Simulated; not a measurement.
**¹⁷O NMR of the central transition in CeSiO₄**

Cell: a COD entry whose atoms were relaxed with PBE, the cell held.

Space group I4_1/amd:1 (No. 141); a = 6.9564, c = 6.1953 Å.

```
site  Wyckoff  site symmetry       x       y       z
  Ce       4a           -4m2  0.0000  0.5000  0.2500
  Si       4b           -4m2  0.5000  0.0000  0.2500
   O      16h            .m.  0.5000  0.3194  0.8312
```

One atom of each set is listed; the run and its k-mesh use a cell of 12 atoms with edges of 5.81, 5.81, 5.81 Å.

The numbers come from a DFT calculation (PBE, plane waves and PAW (field gradients read without the response of the frozen cores, which leaves them typically 4 to 6 % off), scalar-relativistic, 420 eV cutoff, Γ-centred 5×5×5 k-points, Fermi–Dirac smearing 0.02 eV).

¹⁷O has I = 5/2 and Q = -25.58 mb (Pyykkö 2018); at 9.4 T its Larmor frequency is ν₀ = 54.3 MHz. Only the quadrupole interaction is simulated: positions count from each site's isotropic chemical shift, and J coupling is left out, as are shift anisotropy and dipolar coupling, which fast spinning averages.

**Question.** What does the ¹⁷O spectrum (fast magic-angle spinning) show for each site?

**Answer.** 

| site | first shell | C_Q (MHz) | η | P_Q (MHz) | δ_QIS (ppm) | breadth (kHz) |
| --- | --- | --- | --- | --- | --- | --- |
| O | 1 Si at 1.63 Å, 2 Ce at 2.28–2.41 Å | -2.68 | 0.54 | 2.81 | -16.1 | 2.03 |

δ_QIS = −(ν_Q²/30ν₀²)[I(I+1) − 3/4](1 + η²/3) × 10⁶ ppm with ν_Q = 3|C_Q|/[2I(2I−1)]; it falls as 1/B₀² in ppm, and the breadth as 1/B₀ in kHz.

At O V_zz points along its shortest bond, to Si (within 3°).

At this cell the PBE pressure is 7 GPa, so with PBE the cell would grow if it were relaxed. Without spin–orbit coupling the gradients at and beside Ce can be off by some per cent, at some sites by more.

Run time: the run behind this (12 atoms in its input) took 18 s of wall time on one thread of Intel Xeon 6975P-C (Granite Rapids), with a peak memory of 0.53 GiB. Launch command: `dft run input.yaml --threads 1 --pin off --max-ram 3072MiB --backend cpu --events-out ev --progress --plain --runs-dir out`. The host was shared, and the program was a development build.
